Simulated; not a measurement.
## BePd: input, output and frames of a trajectory

Theory: DFT PBE, scalar-relativistic, plane waves, PAW. Settings: plane waves to 420 eV, k-mesh 2×2×2 (shifted by 0.5, 0.5, 0.5 steps), Fermi–Dirac smearing 0.22 eV. The mesh is coarse. No spin polarisation.

16 atoms, starting at 1.10 times the perfect crystal's volume (space group Pm-3m, the cell as given, not relaxed at this level); constant energy, velocities drawn at 2600 K, fixed cell; 82 steps of 0.75 fs. The run is short and not equilibrated.

The run converged.

Command:
```bash
dft run input.yaml --threads 4 --pin off --max-ram 5120MiB --backend cpu --events-out ev --progress --plain --runs-dir out
```

Input:
```yaml
crystal:
  lattice:
    - [0.0, 0.0, -5.8076079296]
    - [0.0, -5.8076079296, 0.0]
    - [-5.8076079296, 0.0, 0.0]
  atoms:
    - { symbol: Be, position: [0.5, 0.5, 0.5] }
    - { symbol: Be, position: [0.0, 0.5, 0.5] }
    - { symbol: Be, position: [0.5, 0.0, 0.5] }
    - { symbol: Be, position: [0.0, 0.0, 0.5] }
    - { symbol: Be, position: [0.5, 0.5, 0.0] }
    - { symbol: Be, position: [0.0, 0.5, 0.0] }
    - { symbol: Be, position: [0.5, 0.0, 0.0] }
    - { symbol: Be, position: [0.0, 0.0, 0.0] }
    - { symbol: Pd, position: [0.25, 0.25, 0.25] }
    - { symbol: Pd, position: [0.75, 0.25, 0.25] }
    - { symbol: Pd, position: [0.25, 0.75, 0.25] }
    - { symbol: Pd, position: [0.75, 0.75, 0.25] }
    - { symbol: Pd, position: [0.25, 0.25, 0.75] }
    - { symbol: Pd, position: [0.75, 0.25, 0.75] }
    - { symbol: Pd, position: [0.25, 0.75, 0.75] }
    - { symbol: Pd, position: [0.75, 0.75, 0.75] }
basis:
  ecutwfc: 420
kpoints:
  mp_grid: { grid: [2, 2, 2], shift: [0.5, 0.5, 0.5] }
hamiltonian:
  xc: pbe
scf:
  occupations: { method: fermi_dirac, width: 0.2241 }
  lower_state_search: "off"
  convergence: { dr2_threshold: 1.0e-07 }
output:
  forces: true
  stress: true
md:
  timestep: 0.75
  n_steps: 82
  ensemble: nve
  temperature: 2600.0
  initial_velocities: maxwell_boltzmann
  seed: 56766
```

Output (its end):
```
...
SCF converged after 7 iterations
Free energy (F): -56531.288573 eV
Harris-Foulkes:  -56531.288573 eV  (|F-HF|=1.08e-8)
Internal energy: -56530.336177 eV  (E = F + TS)
E sigma→0 (E₀):  -56530.812375 eV
Entropy (-TS):   -0.952396 eV (-59.525 meV/atom)
Fermi energy:    15.232044 eV
--- Per-component energies (eV) ---
  E_band       = -1781.392087
  E_kinetic    = 4264.643653
  E_local      = -19095.817196  (includes V_loc(G=0)·N_el)
  E_nonlocal   = 1762.737187
  E_hartree    = 7896.365542
  E_xc         = -1507.689250
  E_vxc        = -1860.031066  (∫ρ·V_xc dr)
  E_paw        = -30475.984275  (= ΣΔE_a)
  E_vpaw       = -2645.657792  (= ΣTr[D̂ρ^β])
  E_aug_tail   = 0.001627  (compensation charges beyond the density's cutoff)
  E_ewald      = -19374.593464
  E_smearing   = -0.952396  (= −TS)
  E_closure    = 0.000000  (closes the sum)
  Σ components = -56531.288573   (vs F -56531.288573, Δ=0.00e0)
--- Forces (eV/Å), atoms counted from 1 ---
  atom   1  Be    -1.20350010     0.37326758    -0.49254232
  atom   2  Be     0.76839249     0.14824768     0.41351790
  atom   3  Be    -0.04664914    -0.23292755    -0.38459708
  atom   4  Be     0.65074397     0.05660325     0.26014563
  atom   5  Be    -0.69017879     0.22199242    -0.76268589
  atom   6  Be    -0.70808107     0.30929177     0.28966603
  atom   7  Be    -0.31159206    -0.16461448     0.15587000
  atom   8  Be     0.90813424    -0.06405439     0.25120379
  atom   9  Pd    -2.70587026    -0.49145646    -2.11131557
  atom  10  Pd     1.04707254    -0.38658132     1.38252810
  atom  11  Pd    -0.57144895    -0.41259512     0.40017855
  atom  12  Pd    -2.58187314     1.51950565     0.85841039
  atom  13  Pd     1.62027277    -0.31562186     0.17066718
  atom  14  Pd    -0.45746873    -0.41363396    -0.90702353
  atom  15  Pd     1.44306184    -1.19370241    -0.11497595
  atom  16  Pd     2.83896880     1.04624326     0.59092571
  max |Σ_I F_I| component: 3.59e-5 eV/Å
--- Stress (GPa, compression-positive) ---
        0.855382       1.083048       1.127227
        1.083048      -3.662945       0.008221
        1.127228       0.008221      -3.243689
  P = ⅓ Tr σ = -2.0171 GPa (-20.171 kbar)
--- MD trajectory: 82 steps, t = 0.0 → 61.5 fs ---
  final state: T = 1103.4 K   F+E_penalty+E_count = -56531.28857343 eV   E_kin = 2.139437 eV
  conserved energy: peak-to-peak 1.374e-3 eV (8.588e-5 eV/atom) over 61.5 fs
```

Frames along the run (Å, eV/Å; dE is the potential energy from the first frame):

```xyz
16
Lattice="0.000 0.000 -5.808 0.000 -5.808 0.000 -5.808 0.000 0.000" Properties=species:S:1:pos:R:3:forces:R:3 pbc="T T T" time_fs=0.00 dE_eV=0.0000 T_K=2600
Be   -2.904   -2.904   -2.904    0.000    0.000    0.000
Be   -2.904   -2.904    0.000    0.000    0.000    0.000
Be   -2.904    0.000   -2.904    0.000    0.000    0.000
Be   -2.904    0.000    0.000    0.000    0.000    0.000
Be    0.000   -2.904   -2.904    0.000    0.000    0.000
Be    0.000   -2.904    0.000    0.000    0.000    0.000
Be    0.000    0.000   -2.904    0.000    0.000    0.000
Be    0.000    0.000    0.000    0.000    0.000    0.000
Pd   -1.452   -1.452   -1.452    0.000    0.000    0.000
Pd   -1.452   -1.452   -4.356    0.000    0.000    0.000
Pd   -1.452   -4.356   -1.452    0.000    0.000    0.000
Pd   -1.452   -4.356   -4.356    0.000    0.000    0.000
Pd   -4.356   -1.452   -1.452    0.000    0.000    0.000
Pd   -4.356   -1.452   -4.356    0.000    0.000    0.000
Pd   -4.356   -4.356   -1.452    0.000    0.000    0.000
Pd   -4.356   -4.356   -4.356    0.000    0.000    0.000
16
Lattice="0.000 0.000 -5.808 0.000 -5.808 0.000 -5.808 0.000 0.000" Properties=species:S:1:pos:R:3:forces:R:3 pbc="T T T" time_fs=4.50 dE_eV=0.1877 T_K=2503
Be   -2.965   -2.775   -2.826    0.266   -0.320   -0.174
Be   -2.872   -3.028    0.099   -0.191    0.262   -0.307
Be   -2.867    0.001   -2.975   -0.099   -0.010    0.306
Be   -2.830    0.041   -0.106   -0.392   -0.078    0.163
Be   -0.126   -2.941   -3.019    0.425    0.175    0.255
Be    0.006   -2.867    0.033    0.077   -0.075   -0.103
Be   -0.030   -0.028   -2.892    0.110   -0.034    0.066
Be    0.072    0.019    0.000   -0.196   -0.021    0.001
Pd   -1.415   -1.443   -1.424   -0.174   -0.123   -0.174
Pd   -1.466   -1.468   -4.369    0.047    0.106    0.053
Pd   -1.444   -4.360   -1.448   -0.041    0.164   -0.197
Pd   -1.434   -4.376   -4.371   -0.287   -0.109    0.101
Pd   -4.356   -1.436   -1.454    0.074    0.016    0.181
Pd   -4.340   -1.446   -4.330   -0.124   -0.045   -0.224
Pd   -4.373   -4.335   -1.456    0.131    0.027   -0.140
Pd   -4.401   -4.370   -4.372    0.376    0.065    0.193
16
Lattice="0.000 0.000 -5.808 0.000 -5.808 0.000 -5.808 0.000 0.000" Properties=species:S:1:pos:R:3:forces:R:3 pbc="T T T" time_fs=9.75 dE_eV=0.8484 T_K=2162
Be   -3.029   -2.634   -2.739    0.689   -0.734   -0.403
Be   -2.842   -3.166    0.204   -0.490    0.631   -0.694
Be   -2.828    0.002   -3.050   -0.214    0.002    0.622
Be   -2.754    0.086   -0.224   -0.877   -0.255    0.389
Be   -0.260   -2.979   -3.145    0.960    0.439    0.732
Be    0.016   -2.826    0.068    0.184   -0.165   -0.239
Be   -0.061   -0.061   -2.876    0.233   -0.043    0.103
Be    0.150    0.041    0.000   -0.433   -0.103   -0.051
Pd   -1.372   -1.433   -1.391   -0.320   -0.282   -0.429
Pd   -1.483   -1.486   -4.384    0.046    0.260    0.076
Pd   -1.435   -4.364   -1.444    0.059    0.462   -0.483
Pd   -1.414   -4.400   -4.388   -0.561   -0.562    0.090
Pd   -4.357   -1.418   -1.457    0.005    0.247    0.532
Pd   -4.323   -1.440   -4.302   -0.368   -0.119   -0.469
Pd   -4.393   -4.311   -1.462    0.296    0.064   -0.251
Pd   -4.453   -4.386   -4.390    0.791    0.158    0.474
16
Lattice="0.000 0.000 -5.808 0.000 -5.808 0.000 -5.808 0.000 0.000" Properties=species:S:1:pos:R:3:forces:R:3 pbc="T T T" time_fs=14.25 dE_eV=1.6854 T_K=1731
Be   -3.067   -2.529   -2.675    1.151   -1.152   -0.674
Be   -2.826   -3.269    0.279   -0.794    0.999   -1.029
Be   -2.799    0.004   -3.099   -0.298    0.038    0.828
Be   -2.710    0.119   -0.316   -1.284   -0.484    0.616
Be   -0.353   -3.002   -3.236    1.407    0.707    1.266
Be    0.028   -2.795    0.093    0.276   -0.237   -0.353
Be   -0.083   -0.091   -2.860    0.316   -0.013    0.080
Be    0.207    0.057   -0.001   -0.619   -0.224   -0.143
Pd   -1.336   -1.425   -1.364   -0.452   -0.424   -0.651
Pd   -1.497   -1.501   -4.397    0.015    0.413    0.079
Pd   -1.428   -4.366   -1.442    0.233    0.791   -0.759
Pd   -1.398   -4.421   -4.403   -0.769   -1.139    0.018
Pd   -4.358   -1.402   -1.458   -0.183    0.546    0.933
Pd   -4.309   -1.435   -4.278   -0.601   -0.180   -0.658
Pd   -4.409   -4.289   -1.467    0.439    0.088   -0.316
Pd   -4.496   -4.400   -4.404    1.164    0.271    0.762
16
Lattice="0.000 0.000 -5.808 0.000 -5.808 0.000 -5.808 0.000 0.000" Properties=species:S:1:pos:R:3:forces:R:3 pbc="T T T" time_fs=18.75 dE_eV=2.4939 T_K=1314
Be   -3.081   -2.450   -2.625    1.568   -1.512   -0.931
Be   -2.828   -3.351    0.332   -1.013    1.297   -1.261
Be   -2.776    0.006   -3.131   -0.349    0.087    0.952
Be   -2.693    0.141   -0.395   -1.579   -0.687    0.808
Be   -0.416   -3.010   -3.300    1.692    0.868    1.698
Be    0.046   -2.769    0.110    0.339   -0.298   -0.426
Be   -0.098   -0.121   -2.842    0.360    0.059    0.002
Be    0.251    0.068   -0.006   -0.772   -0.361   -0.251
Pd   -1.301   -1.418   -1.339   -0.632   -0.550   -0.836
Pd   -1.511   -1.515   -4.410   -0.012    0.545    0.093
Pd   -1.420   -4.367   -1.441    0.383    1.087   -0.986
Pd   -1.384   -4.445   -4.418   -0.959   -1.593   -0.039
Pd   -4.359   -1.385   -1.457   -0.355    0.786    1.285
Pd   -4.295   -1.430   -4.255   -0.806   -0.240   -0.803
Pd   -4.425   -4.268   -1.472    0.576    0.104   -0.364
Pd   -4.537   -4.413   -4.418    1.558    0.409    1.059
16
Lattice="0.000 0.000 -5.808 0.000 -5.808 0.000 -5.808 0.000 0.000" Properties=species:S:1:pos:R:3:forces:R:3 pbc="T T T" time_fs=24.00 dE_eV=2.9601 T_K=1074
Be   -3.054   -2.399   -2.592    1.687   -1.629   -0.988
Be   -2.858   -3.411    0.360   -0.952    1.390   -1.279
Be   -2.759    0.010   -3.142   -0.338    0.138    0.976
Be   -2.717    0.148   -0.466   -1.593   -0.706    0.894
Be   -0.444   -2.995   -3.329    1.659    0.722    1.784
Be    0.077   -2.746    0.119    0.345   -0.345   -0.414
Be   -0.106   -0.153   -2.822    0.348    0.184   -0.144
Be    0.281    0.071   -0.018   -0.880   -0.464   -0.326
Pd   -1.262   -1.411   -1.311   -0.921   -0.647   -0.985
Pd   -1.528   -1.531   -4.425    0.012    0.599    0.162
Pd   -1.409   -4.366   -1.442    0.349    1.206   -1.062
Pd   -1.369   -4.476   -4.435   -1.245   -1.533   -0.005
Pd   -4.361   -1.363   -1.454   -0.242    0.733    1.348
Pd   -4.282   -1.425   -4.231   -0.968   -0.316   -0.890
Pd   -4.441   -4.243   -1.480    0.717    0.119   -0.415
Pd   -4.581   -4.428   -4.431    2.023    0.549    1.342
16
Lattice="0.000 0.000 -5.808 0.000 -5.808 0.000 -5.808 0.000 0.000" Properties=species:S:1:pos:R:3:forces:R:3 pbc="T T T" time_fs=28.50 dE_eV=2.8769 T_K=1117
Be   -2.992   -2.392   -2.587    1.367   -1.431   -0.787
Be   -2.905   -3.431    0.353   -0.614    1.251   -1.097
Be   -2.752    0.017   -3.129   -0.269    0.158    0.897
Be   -2.773    0.138   -0.505   -1.244   -0.474    0.869
Be   -0.429   -2.966   -3.312    1.354    0.386    1.483
Be    0.111   -2.735    0.117    0.280   -0.354   -0.316
Be   -0.104   -0.177   -2.807    0.284    0.306   -0.285
Be    0.286    0.063   -0.035   -0.890   -0.436   -0.275
Pd   -1.230   -1.406   -1.288   -1.234   -0.678   -1.070
Pd   -1.542   -1.543   -4.437    0.123    0.517    0.296
Pd   -1.400   -4.363   -1.445    0.083    1.067   -0.956
Pd   -1.359   -4.505   -4.449   -1.617   -0.994    0.102
Pd   -4.363   -1.343   -1.448    0.196    0.338    1.031
Pd   -4.272   -1.421   -4.211   -1.027   -0.388   -0.890
Pd   -4.454   -4.222   -1.487    0.814    0.127   -0.467
Pd   -4.615   -4.439   -4.439    2.394    0.605    1.464
16
Lattice="0.000 0.000 -5.808 0.000 -5.808 0.000 -5.808 0.000 0.000" Properties=species:S:1:pos:R:3:forces:R:3 pbc="T T T" time_fs=33.00 dE_eV=2.6200 T_K=1249
Be   -2.902   -2.417   -2.598    0.821   -1.117   -0.514
Be   -2.965   -3.423    0.324   -0.181    1.023   -0.827
Be   -2.751    0.028   -3.097   -0.167    0.143    0.746
Be   -2.857    0.119   -0.526   -0.634   -0.087    0.867
Be   -0.385   -2.929   -3.263    0.934    0.084    0.999
Be    0.151   -2.732    0.108    0.158   -0.323   -0.163
Be   -0.097   -0.195   -2.799    0.177    0.412   -0.410
Be    0.272    0.046   -0.059   -0.806   -0.275   -0.092
Pd   -1.200   -1.403   -1.268   -1.583   -0.674   -1.147
Pd   -1.556   -1.554   -4.449    0.322    0.338    0.500
Pd   -1.390   -4.357   -1.450   -0.304    0.811   -0.784
Pd   -1.352   -4.537   -4.464   -2.064   -0.337    0.227
Pd   -4.365   -1.322   -1.440    0.738   -0.246    0.533
Pd   -4.264   -1.418   -4.194   -1.011   -0.458   -0.848
Pd   -4.466   -4.200   -1.495    0.881    0.113   -0.532
Pd   -4.645   -4.449   -4.445    2.718    0.594    1.445
16
Lattice="0.000 0.000 -5.808 0.000 -5.808 0.000 -5.808 0.000 0.000" Properties=species:S:1:pos:R:3:forces:R:3 pbc="T T T" time_fs=37.50 dE_eV=2.4692 T_K=1327
Be   -2.793   -2.466   -2.621    0.259   -0.846   -0.304
Be   -3.030   -3.393    0.276    0.190    0.803   -0.532
Be   -2.754    0.042   -3.048   -0.062    0.098    0.547
Be   -2.954    0.097   -0.528    0.091    0.357    0.980
Be   -0.321   -2.889   -3.193    0.522   -0.074    0.493
Be    0.194   -2.735    0.095   -0.002   -0.249    0.005
Be   -0.086   -0.203   -2.800    0.044    0.476   -0.489
Be    0.241    0.023   -0.084   -0.625   -0.014    0.189
Pd   -1.173   -1.400   -1.250   -1.943   -0.666   -1.255
Pd   -1.569   -1.564   -4.460    0.564    0.133    0.736
Pd   -1.381   -4.351   -1.456   -0.672    0.566   -0.629
Pd   -1.348   -4.569   -4.478   -2.479    0.187    0.336
Pd   -4.365   -1.302   -1.432    1.140   -0.860    0.020
Pd   -4.258   -1.416   -4.178   -0.935   -0.514   -0.798
Pd   -4.476   -4.178   -1.504    0.925    0.048   -0.605
Pd   -4.669   -4.459   -4.448    2.983    0.556    1.307
16
Lattice="0.000 0.000 -5.808 0.000 -5.808 0.000 -5.808 0.000 0.000" Properties=species:S:1:pos:R:3:forces:R:3 pbc="T T T" time_fs=42.75 dE_eV=2.5414 T_K=1290
Be   -2.659   -2.546   -2.656   -0.281   -0.638   -0.169
Be   -3.099   -3.337    0.206    0.484    0.605   -0.189
Be   -2.758    0.060   -2.977    0.033    0.024    0.288
Be   -3.063    0.082   -0.502    0.855    0.835    1.235
Be   -0.232   -2.845   -3.098    0.136   -0.113   -0.006
Be    0.245   -2.746    0.081   -0.217   -0.113    0.178
Be   -0.071   -0.200   -2.814   -0.115    0.470   -0.496
Be    0.188   -0.004   -0.108   -0.291    0.317    0.533
Pd   -1.146   -1.399   -1.232   -2.344   -0.690   -1.454
Pd   -1.583   -1.576   -4.471    0.811   -0.058    0.983
Pd   -1.372   -4.341   -1.464   -0.961    0.357   -0.492
Pd   -1.350   -4.606   -4.494   -2.818    0.572    0.436
Pd   -4.363   -1.280   -1.422    1.342   -1.434   -0.461
Pd   -4.254   -1.414   -4.161   -0.808   -0.551   -0.773
Pd   -4.485   -4.152   -1.516    0.974   -0.123   -0.681
Pd   -4.691   -4.468   -4.449    3.199    0.539    1.068
16
Lattice="0.000 0.000 -5.808 0.000 -5.808 0.000 -5.808 0.000 0.000" Properties=species:S:1:pos:R:3:forces:R:3 pbc="T T T" time_fs=47.25 dE_eV=2.7121 T_K=1202
Be   -2.551   -2.630   -2.690   -0.620   -0.493   -0.134
Be   -3.148   -3.274    0.141    0.652    0.485    0.080
Be   -2.762    0.076   -2.909    0.072   -0.042    0.075
Be   -3.139    0.088   -0.452    1.229    1.056    1.399
Be   -0.152   -2.809   -3.016   -0.107   -0.073   -0.326
Be    0.283   -2.758    0.073   -0.411    0.032    0.282
Be   -0.062   -0.187   -2.838   -0.225    0.387   -0.415
Be    0.136   -0.020   -0.116    0.077    0.513    0.739
Pd   -1.128   -1.400   -1.219   -2.637   -0.738   -1.681
Pd   -1.594   -1.587   -4.479    0.947   -0.166    1.142
Pd   -1.366   -4.333   -1.473   -1.059    0.214   -0.377
Pd   -1.357   -4.637   -4.506   -2.954    0.783    0.509
Pd   -4.358   -1.264   -1.414    1.405   -1.620   -0.658
Pd   -4.251   -1.414   -4.148   -0.696   -0.554   -0.788
Pd   -4.491   -4.130   -1.528    1.042   -0.357   -0.704
Pd   -4.703   -4.475   -4.447    3.286    0.573    0.859
16
Lattice="0.000 0.000 -5.808 0.000 -5.808 0.000 -5.808 0.000 0.000" Properties=species:S:1:pos:R:3:forces:R:3 pbc="T T T" time_fs=51.75 dE_eV=2.8415 T_K=1135
Be   -2.456   -2.724   -2.727   -0.865   -0.299   -0.176
Be   -3.183   -3.200    0.078    0.770    0.391    0.290
Be   -2.764    0.092   -2.839    0.067   -0.108   -0.109
Be   -3.188    0.116   -0.371    1.247    0.968    1.328
Be   -0.074   -2.775   -2.941   -0.304    0.010   -0.554
Be    0.312   -2.769    0.070   -0.586    0.176    0.338
Be   -0.057   -0.165   -2.870   -0.295    0.241   -0.266
Be    0.085   -0.025   -0.109    0.449    0.539    0.786
Pd   -1.114   -1.401   -1.210   -2.828   -0.761   -1.909
Pd   -1.603   -1.597   -4.484    1.011   -0.245    1.257
Pd   -1.362   -4.324   -1.482   -1.022    0.054   -0.216
Pd   -1.369   -4.666   -4.518   -2.962    0.970    0.587
Pd   -4.351   -1.252   -1.407    1.501   -1.410   -0.571
Pd   -4.250   -1.415   -4.136   -0.600   -0.533   -0.827
Pd   -4.496   -4.109   -1.541    1.147   -0.646   -0.645
Pd   -4.709   -4.481   -4.444    3.271    0.655    0.686
16
Lattice="0.000 0.000 -5.808 0.000 -5.808 0.000 -5.808 0.000 0.000" Properties=species:S:1:pos:R:3:forces:R:3 pbc="T T T" time_fs=57.00 dE_eV=2.8889 T_K=1110
Be   -2.368   -2.842   -2.775   -1.072    0.038   -0.326
Be   -3.203   -3.104    0.012    0.825    0.278    0.415
Be   -2.764    0.107   -2.761    0.015   -0.181   -0.276
Be   -3.212    0.175   -0.242    0.963    0.536    0.879
Be    0.008   -2.735   -2.869   -0.518    0.136   -0.716
Be    0.331   -2.777    0.077   -0.713    0.290    0.340
Be   -0.059   -0.133   -2.915   -0.326    0.024   -0.042
Be    0.038   -0.017   -0.079    0.774    0.305    0.593
Pd   -1.105   -1.405   -1.203   -2.853   -0.676   -2.083
Pd   -1.611   -1.610   -4.487    1.034   -0.328    1.346
Pd   -1.360   -4.313   -1.493   -0.826   -0.188    0.077
Pd   -1.391   -4.698   -4.530   -2.834    1.233    0.709
Pd   -4.340   -1.240   -1.401    1.622   -0.827   -0.192
Pd   -4.250   -1.417   -4.125   -0.513   -0.480   -0.877
Pd   -4.498   -4.086   -1.558    1.309   -0.983   -0.423
Pd   -4.709   -4.486   -4.439    3.113    0.822    0.576
16
Lattice="0.000 0.000 -5.808 0.000 -5.808 0.000 -5.808 0.000 0.000" Properties=species:S:1:pos:R:3:forces:R:3 pbc="T T T" time_fs=61.50 dE_eV=2.9022 T_K=1103
Be   -2.318   -2.942   -2.824   -1.204    0.373   -0.493
Be   -3.200   -3.014   -0.035    0.768    0.148    0.414
Be   -2.764    0.116   -2.700   -0.047   -0.233   -0.385
Be   -3.210    0.238   -0.111    0.651    0.057    0.260
Be    0.067   -2.698   -2.824   -0.690    0.222   -0.763
Be    0.330   -2.777    0.090   -0.708    0.309    0.290
Be   -0.069   -0.105   -2.955   -0.312   -0.165    0.156
Be    0.016   -0.003   -0.040    0.908   -0.064    0.251
Pd   -1.103   -1.410   -1.201   -2.706   -0.491   -2.111
Pd   -1.615   -1.622   -4.488    1.047   -0.387    1.383
Pd   -1.360   -4.304   -1.503   -0.571   -0.413    0.400
Pd   -1.415   -4.722   -4.539   -2.582    1.520    0.858
Pd   -4.326   -1.231   -1.396    1.620   -0.316    0.171
Pd   -4.251   -1.420   -4.117   -0.457   -0.414   -0.907
Pd   -4.497   -4.068   -1.573    1.443   -1.194   -0.115
Pd   -4.702   -4.489   -4.433    2.839    1.046    0.591
```

Wall time of the runs with 16 atoms in the input: PBE single point, 0.72 s; PBE dynamics run, 2.3 min. They ran on 4 threads (processor not recorded). Each time covers all that its run computed. The program was a development build.
